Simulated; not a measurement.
# LaMg: convergence with k mesh

Input of the first run (k mesh 2 × 2 × 2); the others differ in this setting and in those tied to it:

The input input.yaml:

```yaml
crystal:
  lattice:
    - [3.965, 0.0, 0.0]
    - [0.0, 3.965, 0.0]
    - [0.0, 0.0, 3.965]
  atoms:
    - { symbol: La, position: [0.509841, 0.48772, 0.512811] }
    - { symbol: Mg, position: [0.002114, 0.000951, 0.014794] }
hamiltonian:
  xc: lda
  pseudopotentials: { kind: paw, source: jth, xc_functional: pbe }
kpoints:
  mp_grid: { grid: [2, 2, 2] }
scf:
  occupations: { method: gaussian, width: 0.05 }
output:
  forces: true
  stress: true
  eigenvalues: true
```

Potentials or basis: JTH PAW.

Command:

```sh
$ dft run input.yaml --threads 2 --pin off --max-ram 5632MiB --backend cpu --events-out ev --progress --plain --runs-dir out
```

The cell isn't the ideal one: atoms moved at random, drawn with an rms of 0.05 Å.

Hardware: 2 threads of Arm Neoverse V1 (shared host).

```
      k mesh  energy less the tightest run, at zero smearing (meV/atom)  pressure (GPa)  largest force (eV/Å)  SCF cycles  CPU time (s)  peak memory (GiB)
   2 × 2 × 2                                                    -106.29           -4.36                 0.075           8           1.6               0.31
   3 × 3 × 3                                                    -128.53           -4.76                 0.156           7           3.9               0.31
   4 × 4 × 4                                                      -9.94           -3.33                 0.159           7           8.6               0.36
   5 × 5 × 5                                                       4.18           -2.80                 0.168           7            16               0.42
   6 × 6 × 6                                                      12.93           -2.37                 0.162           7            27               0.53
   8 × 8 × 8                                                      10.19           -2.67                 0.158           7            64               0.87
   9 × 9 × 9                                                       5.90           -2.71                 0.157           7            93                1.1
11 × 11 × 11                                                       0.00           -2.72                 0.161           7           170                1.8
```

Against the tightest run, the pressure stays within 0.1 GPa from 8 × 8 × 8 on; the largest force stays within 0.005 eV/Å from 6 × 6 × 6 on. Not settled before the last step: the energy (to 1 meV/atom). Meshes of other sizes hit other points, so gaps and Fermi surfaces needn't settle smoothly. The tightest run that finished is the yardstick and may itself not be fully converged.

Spin-orbit coupling is left out, which matters for the levels of La.
